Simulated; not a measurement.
**Calculated with an electronic-structure code: PbCl₂, relaxation**

The command:

```bash
dft run input.yaml --threads 2 --pin off --max-ram 3584MiB --backend cpu --events-out ev --progress --plain --runs-dir out
```

Input:

```yaml
crystal:
  lattice:
    - [9.022376, 0.0, 0.0]
    - [0.0, 7.601577, 0.0]
    - [0.0, 0.0, 4.52118]
  atoms:
    - { symbol: Pb, position: [0.0956, 0.2617, 0.25] }
    - { symbol: Pb, position: [0.9044, 0.7383, 0.75] }
    - { symbol: Pb, position: [0.5956, 0.2383, 0.75] }
    - { symbol: Pb, position: [0.4044, 0.7617, 0.25] }
    - { symbol: Cl, position: [0.0742, 0.861, 0.25] }
    - { symbol: Cl, position: [0.9258, 0.139, 0.75] }
    - { symbol: Cl, position: [0.5742, 0.639, 0.75] }
    - { symbol: Cl, position: [0.4258, 0.361, 0.25] }
    - { symbol: Cl, position: [0.837, 0.4768, 0.25] }
    - { symbol: Cl, position: [0.163, 0.5232, 0.75] }
    - { symbol: Cl, position: [0.337, 0.0232, 0.75] }
    - { symbol: Cl, position: [0.663, 0.9768, 0.25] }
  symmetry: { tolerance: 0.0003 }
kpoints:
  mp_grid: { grid: [3, 4, 6], shift: [0, 0, 0] }
magnetization:
  spin_polarized: false
scf:
  occupations: { method: methfessel_paxton, width: 0.0573 }
  lower_state_search: "off"
hamiltonian:
  pseudopotentials: { kind: paw }
  xc: pbe
basis:
  ecutwfc: 420
  fft_grid_basis: typed
relax:
  max_steps: 60
  cell: { p_target: 0.0 }
  f_tol: 0.03
output:
  forces: true
  stress: true
  eigenvalues: true
  bader: true
  populations: true
  elf: true
  write_potential: true
  volumetric_format: npy
  dos:
    e_range: [-12, 8]
    de: 0.05
    projected: { site_lists: { Cl: [Cl], Pb: [Pb] } }
  write_density: true
checkpoint:
  read: saved_state
```

Origin of the cell: a database entry, scaled a little.

The saved state is a converged single point of the same cell.

Steps («new basis» is an SCF on plane waves selected anew at the same cell):

| step | ΔF (meV/atom) | max force component (eV/Å) | P (GPa) | volume (Å³) | SCF iterations | step was |
| --- | --- | --- | --- | --- | --- | --- |
| 1 | 0.0 | 0.061 | 2.12 | 310.08 | 5 | accepted |
| 2 | -11.4 | 0.116 | -0.34 | 331.95 | 6 | accepted |
| 3 | -13.1 | 0.076 | -0.15 | 332.57 | 5 | accepted |
| 4 | -14.5 | 0.019 | 0.07 | 335.76 | 6 | accepted |
| 5 | -14.5 | 0.032 | 0.04 | 337.45 | 6 | accepted |
| 6 | -14.6 | 0.007 | 0.03 | 338.21 | 6 | accepted |
| 7 | -14.8 | 0.007 | 0.04 | 338.21 | 5 | new basis |

Before:

Space group Pnma (No. 62); the run's cell has a = 9.022 Å, b = 7.602 Å, c = 4.521 Å, α = 90.00°, β = 90.00°, γ = 90.00°. Shortest distances: Cl–Pb 2.85 Å, Cl–Cl 3.37 Å.

After:

Space group Pnma (No. 62); the run's cell has a = 9.470 Å, b = 7.797 Å, c = 4.580 Å, α = 90.00°, β = 90.00°, γ = 90.00°. Shortest distances: Cl–Pb 2.81 Å, Cl–Cl 3.56 Å.

```xyz
12
Lattice="9.4702 0.0000 0.0000 0.0000 7.7973 0.0000 0.0000 0.0000 4.5803" Properties=species:S:1:pos:R:3 pbc="T T T"
Pb    0.7468    2.0668    1.1451
Pb    8.7234    5.7304    3.4352
Pb    5.4819    1.8318    3.4352
Pb    3.9883    5.9654    1.1451
Cl    0.8010    6.6952    1.1451
Cl    8.6692    1.1021    3.4352
Cl    5.5361    5.0007    3.4352
Cl    3.9341    2.7965    1.1451
Cl    8.0298    3.8340    1.1451
Cl    1.4404    3.9633    3.4352
Cl    3.2947    0.0646    3.4352
Cl    6.1755    7.7326    1.1451
```

| Property | Result |
| --- | --- |
| Free energy lowered by | 14.8 meV/atom |
| Volume change | 9.07 % |
| Final pressure | 0.04 GPa |
| Relaxation steps listed | 7 |
| Formation energy (elements under the same functional, gases as molecules, uncorrected) | -1.197 eV/atom |

Caveats: no spin-orbit coupling, though heavy elements are present; the relaxation held the start's symmetry, so the end may be a saddle point.

The run took 2.4 min on 2 threads of Arm Neoverse V2, on a shared host, peak memory 0.85 GiB, from a saved density.
